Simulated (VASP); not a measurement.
# EuS (Fm-3m) in VASP: a series of runs

Aim: see how the results for EuS move with the level of theory and the settings. Levels: PBEsol, PBEsol+U. Tasks: electric field gradients.

Program: VASP 6.6.1. These are calculated values, not measurements. Logs are shortened: lines on timing, memory, paths and dates and some standing lists are left out, and cuts for length are marked.

**The experiment to reproduce.**

From “Crystal-field mediated electronic transitions of EuS up to 35 GPa”, 2022, pmc:8786971, for a powder of EuS at 300 K: band gap 1.72 eV (optical).

The results are compared with them further down.

### 1 Starting point

The structure is cubic, space group Fm-3m (No. 225). Conventional cell: a = 5.957 Å, b = 5.957 Å, c = 5.957 Å, α = 90.00°, β = 90.00°, γ = 90.00°. Around Eu (site symmetry m-3m) lie 6 S at 2.98 Å. Around S (site symmetry m-3m) lie 6 Eu at 2.98 Å.

### 2 Electric field gradients, PBEsol, collinear spin, ferromagnetic start

The input, INCAR:

```
SYSTEM = EuS
  ALGO = Normal
  EDIFF = 1E-7
  ENCUT = 520
  GGA = PS
  ISIF = 2
  ISMEAR = -1
  ISPIN = 2
  LASPH = .True.
  LCHARG = .False.
  LEFG = .True.
  LMAXMIX = 6
  LORBIT = 11
  LREAL = .False.
  LWAVE = .False.
  MAGMOM = 7 0
  NELM = 120
  PREC = Accurate
  SIGMA = 0.05
```

The input, KPOINTS:

```
k-points
0
Gamma
  10 10 10
  0 0 0
```

The input, POSCAR:

```
EuS
1.0
    0.0000000000      2.9785000000      2.9785000000
    2.9785000000      0.0000000000      2.9785000000
    2.9785000000      2.9785000000      0.0000000000
Eu S
1 1
Direct
    0.0000000000      0.0000000000      0.0000000000
    0.5000000000      0.5000000000      0.5000000000
```

Potentials or basis: VASP PAW PBE potentials, release 64 (Eu, S).

Run with:

```sh
$ cat potpaw_PBE.64/Eu/POTCAR potpaw_PBE.64/S/POTCAR > POTCAR
$ mpirun -np 1 vasp_std > vasp.out
```

OUTCAR:

```text
SYSTEM = EuS
   EDIFF = 1E-7
   ENCUT = 520
   GGA = PS
   ISIF = 2
   ISMEAR = -1
   ISPIN = 2
   LASPH = .True.
   LORBIT = 11
   LREAL = .False.
   NELM = 120
   PREC = Accurate

 ion  position               nearest neighbor table
   1  0.000  0.000  0.000-   2 2.98   2 2.98   2 2.98   2 2.98   2 2.98   2 2.98
   2  0.500  0.500  0.500-   1 2.98   1 2.98   1 2.98   1 2.98   1 2.98   1 2.98

  LATTYP: Found a face centered cubic cell.
 ALAT       =     5.9570000000

  Lattice vectors:

 A1 = (   0.0000000000,   2.9785000000,   2.9785000000)
 A2 = (   2.9785000000,   0.0000000000,   2.9785000000)
 A3 = (   2.9785000000,   2.9785000000,   0.0000000000)

Analysis of symmetry for initial positions (statically):
=====================================================================
 Subroutine PRICEL returns:
 Original cell was already a primitive cell.

 Routine SETGRP: Setting up the symmetry group for a
 face centered cubic supercell.

 Subroutine GETGRP returns: Found 48 space group operations
 (whereof 48 operations were pure point group operations)
 out of a pool of 48 trial point group operations.

The static configuration has the point symmetry O_h .

Analysis of symmetry for dynamics (positions and initial velocities):
=====================================================================
 Subroutine PRICEL returns:
 Original cell was already a primitive cell.

 Routine SETGRP: Setting up the symmetry group for a
 face centered cubic supercell.

 Subroutine GETGRP returns: Found 48 space group operations
 (whereof 48 operations were pure point group operations)
 out of a pool of 48 trial point group operations.

The dynamic configuration has the point symmetry O_h .

Analysis of structural, dynamic, and magnetic symmetry:
=====================================================================
 Subroutine PRICEL returns:
 Original cell was already a primitive cell.

 Routine SETGRP: Setting up the symmetry group for a
 face centered cubic supercell.

 Subroutine GETGRP returns: Found 48 space group operations
 (whereof 48 operations were pure point group operations)
 out of a pool of 48 trial point group operations.

[... 684 lines left out ...]

 [... further k-points ...]

 spin component 2

 k-point     1 :       0.0000    0.0000    0.0000
  band No.  band energies     occupation
      1     -34.3060      1.00000
      2     -13.8060      1.00000
      3     -13.8060      1.00000
      4     -13.8060      1.00000
      5      -9.2733      1.00000
      6       1.5696      1.00000
[... 517 lines left out ...]
     18       8.7680      0.00000
     19       9.5306      0.00000

 [... further k-points ...]

------------------------ aborting loop because EDIFF is reached ----------------------------------------

  FORCE on cell =-STRESS in cart. coord.  units (eV):
  Direction    XX          YY          ZZ          XY          YZ          ZX
  --------------------------------------------------------------------------------------
  -------------------------------------------------------------------------------------
  Total       -1.9092076     -1.9092076     -1.9092076     -0.0000000      0.0000000     -0.0000000
  in kB      -57.8816547    -57.8816547    -57.8816547     -0.0000000      0.0000000     -0.0000000
  external PRESSURE =     -57.8816547 kB  Pullay stress =       0.0000000 kB

 VOLUME and BASIS-vectors are now :
 -----------------------------------------------------------------------------
  energy-cutoff  :      520.00
  volume of cell :       52.85
      direct lattice vectors                 reciprocal lattice vectors
     0.000000000  2.978500000  2.978500000    -0.167869733  0.167869733  0.167869733
     2.978500000  0.000000000  2.978500000     0.167869733 -0.167869733  0.167869733
     2.978500000  2.978500000  0.000000000     0.167869733  0.167869733 -0.167869733

 POSITION                                       TOTAL-FORCE (eV/Angst)
 -----------------------------------------------------------------------------------
      0.00000      0.00000      0.00000         0.000000      0.000000      0.000000
      2.97850      2.97850      2.97850         0.000000     -0.000000     -0.000000
 -----------------------------------------------------------------------------------
    total drift:                                0.000000     -0.000000     -0.000000

  FREE ENERGIE OF THE ION-ELECTRON SYSTEM (eV)
  ---------------------------------------------------
  free  energy   TOTEN  =       -20.4751506629 eV

  energy  without entropy=      -20.4627063689  energy(sigma->0) =      -20.46892852

 Electric field gradients (V/A^2)
---------------------------------------------------------------------
 ion       V_xx      V_yy      V_zz      V_xy      V_xz      V_yz
---------------------------------------------------------------------
   1       0.000     0.000    -0.000    -0.001    -0.001    -0.001
   2      -0.000    -0.000     0.000    -0.000    -0.000    -0.000
---------------------------------------------------------------------

 Electric field gradients after diagonalization (V/A^2)
 (convention: |V_zz| > |V_xx| > |V_yy|)
----------------------------------------------------------------------
 ion       V_xx      V_yy      V_zz     asymmetry (V_yy - V_xx)/ V_zz
----------------------------------------------------------------------
   1       0.001     0.001    -0.003       0.000
   2       0.000     0.000    -0.001       0.000
----------------------------------------------------------------------

           NMR quadrupolar parameters

 Cq : quadrupolar parameter    Cq=e*Q*V_zz/h
 eta: asymmetry parameters     (V_yy - V_xx)/ V_zz
 Q  : nuclear electric quadrupole moment in mb (millibarn)
----------------------------------------------------------------------
 ion       Cq(MHz)       eta       Q (mb)
----------------------------------------------------------------------
   1      -0.000       0.000       1.000
   2      -0.000       0.000       1.000
----------------------------------------------------------------------

 total charge

# of ion       s       p       d       f       tot
--------------------------------------------------
    1        2.023   5.724   0.314   6.639  14.699
    2        1.311   2.401   0.000   0.000   3.711
--------------------------------------------------
tot          3.334   8.124   0.314   6.639  18.411

 magnetization (x)

# of ion       s       p       d       f       tot
--------------------------------------------------
    1       -0.012  -0.101   0.093   6.608   6.588
    2       -0.007  -0.067   0.000   0.000  -0.074
--------------------------------------------------
tot         -0.019  -0.168   0.093   6.608   6.514
```

Wall time 1.9 min (1 thread of AMD EPYC 7R13 (Zen 3), shared host); peak memory 0.23 GiB.

Results:

```yaml
Free_energy: -20.4752 eV
Pressure: -5.8 GPa
Band_gap_on_the_k_mesh: none (metal or under the smearing width)
Net_moment: 6.97 μB per cell
Site_moments: Eu +6.59; S -0.07 μB
Valence_electrons_inside_the_program's_atomic_spheres: Eu 14.70; S 3.71
```

Electric field gradients, principal values (V/Å²):
```
atom    Vxx    Vyy     Vzz
1 Eu  0.001  0.001  -0.003
 2 S  0.000  0.000  -0.001
```

Caveat: the PAW data sets were made with another functional, which shifts forces and pressure a little; spin-orbit coupling is left out, which moves the levels of the heavy elements; a cell with one magnetic atom can't hold antiferromagnetic order, which such compounds often take; without U or exact exchange the f levels are misplaced, which can close gaps and shift moments and volumes.

### 3 Electric field gradients, PBEsol+U, collinear spin, ferromagnetic start

INCAR: that of step 2 with these lines changed.

```diff
@@ -10,2 +10,8 @@
   LCHARG = .False.
+  LDAU = .True.
+  LDAUJ = 0 0
+  LDAUL = 3 -1
+  LDAUPRINT = 1
+  LDAUTYPE = 2
+  LDAUU = 2 0
   LEFG = .True.
```

KPOINTS is that of step 2.

POSCAR is that of step 2.

Potentials or basis: VASP PAW PBE potentials, release 64 (Eu, S).

Run with:

```sh
$ cat potpaw_PBE.64/Eu/POTCAR potpaw_PBE.64/S/POTCAR > POTCAR
$ mpirun -np 1 vasp_std > vasp.out
```

OUTCAR:

```text
SYSTEM = EuS
   EDIFF = 1E-7
   ENCUT = 520
   GGA = PS
   ISIF = 2
   ISMEAR = -1
   ISPIN = 2
   LASPH = .True.
   LORBIT = 11
   LREAL = .False.
   NELM = 120
   PREC = Accurate

 ion  position               nearest neighbor table
   1  0.000  0.000  0.000-   2 2.98   2 2.98   2 2.98   2 2.98   2 2.98   2 2.98
   2  0.500  0.500  0.500-   1 2.98   1 2.98   1 2.98   1 2.98   1 2.98   1 2.98

  LATTYP: Found a face centered cubic cell.
 ALAT       =     5.9570000000

  Lattice vectors:

 A1 = (   0.0000000000,   2.9785000000,   2.9785000000)
 A2 = (   2.9785000000,   0.0000000000,   2.9785000000)
 A3 = (   2.9785000000,   2.9785000000,   0.0000000000)

Analysis of symmetry for initial positions (statically):
=====================================================================
 Subroutine PRICEL returns:
 Original cell was already a primitive cell.

 Routine SETGRP: Setting up the symmetry group for a
 face centered cubic supercell.

 Subroutine GETGRP returns: Found 48 space group operations
 (whereof 48 operations were pure point group operations)
 out of a pool of 48 trial point group operations.

The static configuration has the point symmetry O_h .

Analysis of symmetry for dynamics (positions and initial velocities):
=====================================================================
 Subroutine PRICEL returns:
 Original cell was already a primitive cell.

 Routine SETGRP: Setting up the symmetry group for a
 face centered cubic supercell.

 Subroutine GETGRP returns: Found 48 space group operations
 (whereof 48 operations were pure point group operations)
[... 1285 lines left out ...]
  -------------------------------------------------------------------------------------
  Total       -1.4125472     -1.4125472     -1.4125472      0.0000000     -0.0000000      0.0000000
  in kB      -42.8243461    -42.8243461    -42.8243461      0.0000000     -0.0000000      0.0000000
  external PRESSURE =     -42.8243461 kB  Pullay stress =       0.0000000 kB

 VOLUME and BASIS-vectors are now :
 -----------------------------------------------------------------------------
  energy-cutoff  :      520.00
  volume of cell :       52.85
      direct lattice vectors                 reciprocal lattice vectors
     0.000000000  2.978500000  2.978500000    -0.167869733  0.167869733  0.167869733
     2.978500000  0.000000000  2.978500000     0.167869733 -0.167869733  0.167869733
     2.978500000  2.978500000  0.000000000     0.167869733  0.167869733 -0.167869733

 POSITION                                       TOTAL-FORCE (eV/Angst)
 -----------------------------------------------------------------------------------
      0.00000      0.00000      0.00000         0.000000      0.000000     -0.000000
      2.97850      2.97850      2.97850        -0.000000     -0.000000      0.000000
 -----------------------------------------------------------------------------------
    total drift:                                0.000000     -0.000000     -0.000000

  FREE ENERGIE OF THE ION-ELECTRON SYSTEM (eV)
  ---------------------------------------------------
  free  energy   TOTEN  =       -20.1467505302 eV

  energy  without entropy=      -20.1412562716  energy(sigma->0) =      -20.14400340

 Electric field gradients (V/A^2)
---------------------------------------------------------------------
 ion       V_xx      V_yy      V_zz      V_xy      V_xz      V_yz
---------------------------------------------------------------------
   1      -0.000    -0.000    -0.000    -0.001    -0.001    -0.001
   2      -0.000    -0.000     0.000    -0.000    -0.000    -0.000
---------------------------------------------------------------------

 Electric field gradients after diagonalization (V/A^2)
 (convention: |V_zz| > |V_xx| > |V_yy|)
----------------------------------------------------------------------
 ion       V_xx      V_yy      V_zz     asymmetry (V_yy - V_xx)/ V_zz
----------------------------------------------------------------------
   1       0.001     0.001    -0.003       0.000
   2       0.000     0.000    -0.001       0.000
----------------------------------------------------------------------

           NMR quadrupolar parameters

 Cq : quadrupolar parameter    Cq=e*Q*V_zz/h
 eta: asymmetry parameters     (V_yy - V_xx)/ V_zz
 Q  : nuclear electric quadrupole moment in mb (millibarn)
----------------------------------------------------------------------
 ion       Cq(MHz)       eta       Q (mb)
----------------------------------------------------------------------
   1      -0.000       0.000       1.000
   2      -0.000       0.000       1.000
----------------------------------------------------------------------

 total charge

# of ion       s       p       d       f       tot
--------------------------------------------------
    1        2.024   5.736   0.285   6.714  14.759
    2        1.311   2.408   0.000   0.000   3.720
--------------------------------------------------
tot          3.335   8.145   0.285   6.714  18.479

 magnetization (x)

# of ion       s       p       d       f       tot
--------------------------------------------------
    1       -0.012  -0.103   0.075   6.689   6.649
    2       -0.007  -0.066   0.000   0.000  -0.073
--------------------------------------------------
tot         -0.019  -0.169   0.075   6.689   6.576
```

OSZICAR:

```text
N       E                     dE             d eps       ncg     rms          rms(c)
DAV:   1     0.147485782627E+03    0.14749E+03   -0.89530E+03  4515   0.515E+03
DAV:   2     0.100376254291E+02   -0.13745E+03   -0.12197E+03  4627   0.357E+02
DAV:   3    -0.143672997940E+02   -0.24405E+02   -0.23792E+02  5349   0.144E+02
DAV:   4    -0.165860919943E+02   -0.22188E+01   -0.22056E+01  6690   0.319E+01
DAV:   5    -0.167170404732E+02   -0.13095E+00   -0.13075E+00  6560   0.859E+00    0.310E+01
DAV:   6    -0.206187203462E+02   -0.39017E+01   -0.29822E+00  5784   0.301E+01    0.183E+01
DAV:   7    -0.202192462826E+02    0.39947E+00   -0.41543E+00  5376   0.455E+01    0.109E+01
DAV:   8    -0.201595252730E+02    0.59721E-01   -0.17902E+00  5044   0.247E+01    0.786E+00
DAV:   9    -0.201438120782E+02    0.15713E-01   -0.23788E-01  6436   0.886E+00    0.632E+00
DAV:  10    -0.201492950754E+02   -0.54830E-02   -0.49788E-02  6618   0.381E+00    0.536E+00
DAV:  11    -0.201483678500E+02    0.92723E-03   -0.43552E-03  6573   0.794E-01    0.416E+00
DAV:  12    -0.201470468151E+02    0.13210E-02   -0.61901E-03  5507   0.144E+00    0.183E+00
DAV:  13    -0.201467141120E+02    0.33270E-03   -0.30884E-03  6286   0.974E-01    0.485E-01
DAV:  14    -0.201467399333E+02   -0.25821E-04   -0.15895E-04  6333   0.702E-02    0.401E-01
DAV:  15    -0.201467475950E+02   -0.76617E-05   -0.25503E-05  6242   0.538E-02    0.746E-02
DAV:  16    -0.201467502310E+02   -0.26360E-05   -0.31706E-05  6080   0.106E-01    0.380E-02
DAV:  17    -0.201467504577E+02   -0.22666E-06   -0.40797E-06  6258   0.291E-02    0.245E-02
DAV:  18    -0.201467505302E+02   -0.72510E-07   -0.38039E-07  5257   0.429E-03
   1 F= -.20146751E+02 E0= -.20144003E+02  d E =-.549426E-02  mag=     6.9970
```

stdout:

```text
POSCAR found type information on POSCAR EuS
 POSCAR found :  2 types and       2 ions
 scaLAPACK will be used
 -----------------------------------------------------------------------------
|                                                                             |
|                                                                             |
|     You enforced a specific xc type in the INCAR file but a different       |
|     I HOPE YOU KNOW WHAT YOU ARE DOING!                                     |
|                                                                             |
 -----------------------------------------------------------------------------

 LDA part: xc-table for (Slater+PW92), standard interpolation
 POSCAR, INCAR and KPOINTS ok, starting setup
 FFT: planning ... GRIDC
 FFT: planning ... GRID_SOFT
 FFT: planning ... GRID
 WAVECAR not read
 entering main loop
ion   1

ion   2
```

Run time: 1.8 min. Hardware: 1 thread of AMD EPYC 7R13 (Zen 3), shared host; peak memory 0.23 GiB.

Results:

```yaml
Free_energy: -20.1468 eV
Pressure: -4.3 GPa
Band_gap_on_the_k_mesh: none (metal or under the smearing width)
Net_moment: 7.00 μB per cell
Site_moments: Eu +6.65; S -0.07 μB
Valence_electrons_inside_the_program's_atomic_spheres: Eu 14.76; S 3.72
```

Levels at points of the mesh, in eV from the Fermi level:
Spin up:
| k point | band 12 | band 13 | band 14 | band 15 | band 16 | band 17 | band 18 | band 19 |
| --- | --- | --- | --- | --- | --- | --- | --- | --- |
| (0.00, 0.00, 0.00) | -0.36 | 0.03 | 0.03 | 0.03 | 0.98 | 1.33 | 1.33 | 1.33 |
| (0.50, 0.00, 0.00) | -0.38 | -0.38 | -0.36 | -0.35 | 3.10 | 3.51 | 3.96 | 3.96 |
| (0.50, 0.50, 0.00) | -0.41 | -0.41 | -0.38 | -0.15 | -0.15 | 3.39 | 3.43 | 4.83 |
Spin down:
```csv
k point,band 4,band 5,band 6,band 7,band 8,band 9,band 10,band 11,band 12,band 13
"(0.00, 0.00, 0.00)",-17.43,-13.19,-2.32,-2.32,-2.32,1.54,2.06,2.06,2.06,2.99
"(0.50, 0.00, 0.00)",-17.46,-12.19,-4.92,-3.49,-3.49,3.21,4.27,4.98,4.98,5.42
"(0.50, 0.50, 0.00)",-17.56,-12.84,-3.49,-2.68,-2.68,0.02,4.10,4.25,5.67,5.77
```

Electric field gradients, principal values (V/Å²):
```tsv
atom	Vxx	Vyy	Vzz
1 Eu	0.001	0.001	-0.003
2 S	0.000	0.000	-0.001
```

Eigenvalues of the final occupation matrices:
| site | spin | trace | eigenvalues |
| --- | --- | --- | --- |
| site 1 f | 1 | 6.71 | 0.95 0.95 0.95 0.96 0.96 0.96 0.96 |
| site 1 f | 2 | 0.01 | 0.00 0.00 0.00 0.00 0.00 0.00 0.00 |

Caveat: the PAW data sets were made with another functional, which shifts forces and pressure a little; spin-orbit coupling is left out, which moves the levels of the heavy elements; a cell with one magnetic atom can't hold antiferromagnetic order, which such compounds often take. The state reached can hang on the start; a lower one may exist.

(Part 1 of 2 ends here.)
